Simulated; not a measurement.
Runs of the program on KI. Symmetry: Fm-3m, No. 225, cubic system. Conventional cell: a = 7.066 Å, b = 7.066 Å, c = 7.066 Å, α = 90.00°, β = 90.00°, γ = 90.00°. I (site symmetry m-3m) has 6 K at 3.53 Å as nearest neighbours. Around K (site symmetry m-3m) lie 6 I at 3.53 Å.

```csv
task,level,cell,cutoff (eV),gap on the mesh (eV),pressure (GPa),relaxed volume (Å³/atom)
relaxation of cell and atoms,BLYP,relaxed,420,3.74,0.0,49.19
relaxation of cell and atoms,RPBE,relaxed,420,3.95,0.0,51.06
relaxation of cell and atoms,RPBE+D3(BJ),relaxed,420,4.35,0.0,(c)
relaxation of the atoms,PBE,atoms relaxed from: strained by +1 %,420,3.94,0.5,-
relaxation of cell and atoms,revPBE,relaxed,420,3.95,0.0,50.38
relaxation of cell and atoms,PBEsol,relaxed,420,(d),0.0,42.97
relaxation of cell and atoms,RPBE+D4,relaxed,420,(a),0.0,(b)
relaxation of cell and atoms,r2SCAN,relaxed,500,4.58,0.0,44.59
```

Alike in all rows: potentials or basis built-in PAW; no spin polarisation; k mesh 7 × 7 × 7; smearing fermi-dirac 0.05 eV.

Problem. Fill in the values left out.

Solution. (a) 4.17; (b) 46.24; (c) 31.54; (d) 3.87.

Caveats: odd divisions of the mesh miss points on the zone boundary, where band edges often lie, so the gap on the mesh can be too wide; spin-orbit coupling is left out, which moves the levels of the heavy elements; the plane-wave basis is chosen anew once the cell has moved, so the energies of steps on either side of that aren't comparable (some runs); the PAW data sets come from PBE, with cores solved anew for the run's functional, which leaves a small shift of forces and pressure (some runs); the volume moved by over 15 % (some runs); the relaxation stopped at its first step, so nothing moved (some runs); the thresholds are loose for stress (some runs).

A k mesh can miss the band edges, and the runs leave out spin-orbit coupling on I.

Timing: 8 timed runs behind this (inputs of 2 atoms) took 2.7 to 11 s of wall time each (median 6.2 s), on 2 threads of Arm Neoverse V1. For example: PBE relaxation, 2.7 s; PBEsol cell relaxation, 4.6 s; BLYP cell relaxation, 6.1 s; RPBE cell relaxation, 6.2 s; RPBE+D3(BJ) cell relaxation, 6.9 s; r2SCAN cell relaxation, 11 s. Launch command: `dft run input.yaml --threads 2 --pin off --max-ram 5632MiB --backend cpu --events-out ev --progress --plain --runs-dir out`. This isn't a like-for-like benchmark. The hosts were shared, so the times are rough. The program was a development build.
